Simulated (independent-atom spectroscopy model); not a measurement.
## Electron backscattering and penetration of Na₃SbO₄

Material: Na₃SbO₄, density 4.332 g/cm³ (from a cell in the Crystallography Open Database). Simulated by single-scattering Monte Carlo in a thick homogeneous target (6000 tracks per energy, so values carry statistical noise): Dirac partial-wave elastic cross sections of free atoms and continuous slowing down by the Joy-Luo formula, without straggling or secondary electrons. Tracks are followed down to 3 % of the beam energy or 100 eV, whichever is larger.

Input settings:

```yaml
task: "sem"
elements: ["Na", "Sb", "O"]
counts: [3, 1, 4]
density: 4.332   # g/cm^3
beam_energy: [3, 25, 30]   # keV
tilt: 0   # deg
```

Beam tilt 0° from the normal.

```tsv
beam (keV)	backscatter coefficient	mean exit energy / beam energy	depth holding 99 % of tracks (nm)	median deposition depth (nm)	radius holding 90 % of exits (nm)
3	0.24	0.67	100	33	50
25	0.26	0.67	3100	1000	1800
30	0.26	0.67	4100	1300	2500
```

Run: 1.7 s of CPU time on 1 thread of Intel(R) Xeon(R) Processor @ 2.60GHz (shared host), peak memory 0.87 GiB.
